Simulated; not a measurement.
A plane-wave DFT run (scalar-relativistic PAW potentials unless the input names others): input and command.

```yaml
crystal:
  lattice:
    - [3.2493987239, 0.0, 0.0]
    - [-1.6246993619, 2.8140618419, 0.0]
    - [0.0, 0.0, 5.2038]
  atoms:
    - { symbol: Zn, position: [0.3056292641, 0.6528146321, -0.0207780519] }
    - { symbol: Zn, position: [0.6666666667, 0.3333333333, 0.5] }
    - { symbol: O, position: [0.3333333333, 0.6666666667, 0.3821] }
    - { symbol: O, position: [0.6666666667, 0.3333333333, 0.8821] }
basis:
  ecutwfc: 420
kpoints:
  mp_grid: { grid: [12, 12, 6] }
hamiltonian:
  xc: pbe
scf:
  occupations: { method: cold, width: 0.3 }
output:
  forces: true
  eigenvalues: true
  stress: true
```

```bash
dft run input.yaml --threads 2 --pin off --max-ram 5120MiB --backend cpu --events-out ev --progress --plain --runs-dir out
```

Abridged log:
```
Basis set: ecut = 420 eV, 941 PW (Γ), exchange–correlation on 48×48×72 points (8 copies of the dense FFT grid, shifted against one another)
Bands: 22, of which v1, the nominal top of the filled ones, is band 18 counted from 1 (17 counted from 0)
Symmetry: 2 space group operations
k-points: 242 of 864 (time reversal used)
SCF iter   1: F=—  HF=-7773.564069 eV  |F-HF|=—  |Δ(HF+E_count)|=         —  Δρ=9.88e-4  dr2=2.44e-4  ethr=1.77e-3  ⟨swp⟩=5.1  Hψ=21643  notcnv=0
SCF iter   2: F=—  HF=-7773.565343 eV  |F-HF|=—  |Δ(HF+E_count)|=   1.38e-3  S|Δr|=   8.08e-5  Δρ=4.94e-4  dr2=5.00e-5  ethr=6.78e-7  ⟨swp⟩=2.7  Hψ=12962  notcnv=0
SCF iter   3: F=—  HF=-7773.565499 eV  |F-HF|=—  |Δ(HF+E_count)|=   5.99e-5  S|Δr|=   7.21e-5  Δρ=3.06e-4  dr2=2.87e-5  ethr=1.39e-7  ⟨swp⟩=2.0  Hψ=9137  notcnv=0
SCF iter   4: F=—  HF=-7773.565561 eV  |F-HF|=—  |Δ(HF+E_count)|=   4.97e-5  S|Δr|=   9.44e-6  Δρ=1.45e-4  dr2=9.43e-6  ethr=7.97e-8  ⟨swp⟩=2.0  Hψ=9655  notcnv=0
SCF iter   5: F=—  HF=-7773.565580 eV  |F-HF|=—  |Δ(HF+E_count)|=   6.35e-7  S|Δr|=   1.41e-5  Δρ=4.26e-5  dr2=1.15e-6  ethr=2.62e-8  ⟨swp⟩=2.3  Hψ=9471  notcnv=0
SCF iter   6: F=—  HF=-7773.565562 eV  |F-HF|=—  |Δ(HF+E_count)|=   1.18e-6  S|Δr|=   1.38e-5  Δρ=2.52e-5  dr2=3.74e-7  ethr=3.19e-9  ⟨swp⟩=2.0  Hψ=9240  notcnv=0
SCF iter   7: F=—  HF=-7773.565582 eV  |F-HF|=—  |Δ(HF+E_count)|=   2.22e-7  S|Δr|=   1.57e-5  Δρ=2.24e-5  dr2=1.94e-7  ethr=1.04e-9  ⟨swp⟩=2.0  Hψ=9439  notcnv=0
SCF iter   8: F=-7773.565577 eV  HF=-7773.565577 eV  |F-HF|=5.34e-9  |Δ(HF+E_count)|=   2.05e-7  S|Δr|=   4.13e-6  Δρ=3.90e-6  dr2=7.55e-9  ethr=2.78e-10  ⟨swp⟩=2.7  Hψ=20960  notcnv=0
Mixer restart at iter 8: flushing history
SCF iter   9: F=—  HF=-7773.574535 eV  |F-HF|=—  |Δ(HF+E_count)|=         —  Δρ=4.28e-5  dr2=4.05e-7  ethr=2.10e-11  ⟨swp⟩=2.0  Hψ=9286  notcnv=0
SCF iter  10: F=—  HF=-7773.574535 eV  |F-HF|=—  |Δ(HF+E_count)|=   3.63e-7  S|Δr|=   2.27e-8  Δρ=4.05e-5  dr2=5.54e-7  ethr=2.10e-11  ⟨swp⟩=3.1  Hψ=13671  notcnv=0
SCF iter  11: F=-7773.574535 eV  HF=-7773.574535 eV  |F-HF|=3.35e-8  |Δ(HF+E_count)|=   1.70e-7  S|Δr|=   6.40e-9  Δρ=9.89e-6  dr2=4.34e-8  ethr=2.10e-11  ⟨swp⟩=2.1  Hψ=21448  notcnv=0
SCF 1 converged in 11 iterations: F = -7773.574535 eV  dr2 = 4.34e-8
SCF converged after 11 iterations
Stability not checked: this state was not tested for a lower state beside it, because cold or Methfessel-Paxton smearing, or corrected tetrahedra, fill the levels in a way that the test cannot read (fill_not_monotonic; see scf.lower_state_search)
Free energy (F): -7773.574535 eV
F+E_penalty+E_count: -7773.574536 eV  (lagrangian_ev)
Harris-Foulkes:  -7773.574535 eV  (|F-HF|=3.35e-8)
Internal energy: -7773.574535 eV  (E = F + TS)
E sigma→0 (E₀):  -7773.574535 eV
Entropy (-TS):   0.000000 eV (0.000 meV/atom)
Fermi energy:    7.757997 eV
Smearing:        width narrowed from 0.3000 eV (input) to 0.1240 eV after iteration 8, whose occupations did not sum to the number of electrons (Fermi level in a gap)
Step filling:    the computed levels leave a gap of 0.7805 eV = 6.3 smearing widths at the electron count; against every level under it full and every level over it empty, smearing changes F+E_penalty+E_count by -9.81e-8 meV and its σ→0 estimate by -4.15e-6 meV
--- Forces (eV/Å), atoms counted from 1 ---
  atom   1  Zn     0.78821924     0.45507859     1.04013069
  atom   2  Zn    -0.02483166    -0.01433656    -0.48339930
  atom   3  O     -0.01544049    -0.00891457    -0.35454192
  atom   4  O     -0.74795800    -0.43183375    -0.20220349
--- Stress (GPa, compression-positive) ---
        8.438623       2.415905       1.215860
        2.415905       5.648976       0.701977
        1.215860       0.701977       3.060966
  P = ⅓ Tr σ = 5.7162 GPa (57.162 kbar)
```

Apart from outputs and empty bands, the input differs from a reference run on usual settings in scf.occupations.method: "gaussian" → "cold"; scf.occupations.width: 0.05 → 0.3. The reference, at the same geometry (not necessarily relaxed), gave pressure 5.72 GPa, largest force 1.382 eV/Å, gap on the mesh 0.78 eV. This run converged in 11 SCF iterations (reference: 8) with an energy at zero smearing within 0.01 meV/atom of the reference's, pressure 5.72 GPa, largest force 1.382 eV/Å, gap on the mesh 0.78 eV. Its smearing width is looser than usual, yet energy, pressure and forces hardly moved.

It took 8.2 s on 2 threads of Intel(R) Xeon(R) 6975P-C (Granite Rapids), with other jobs on the host, peak memory 0.56 GiB.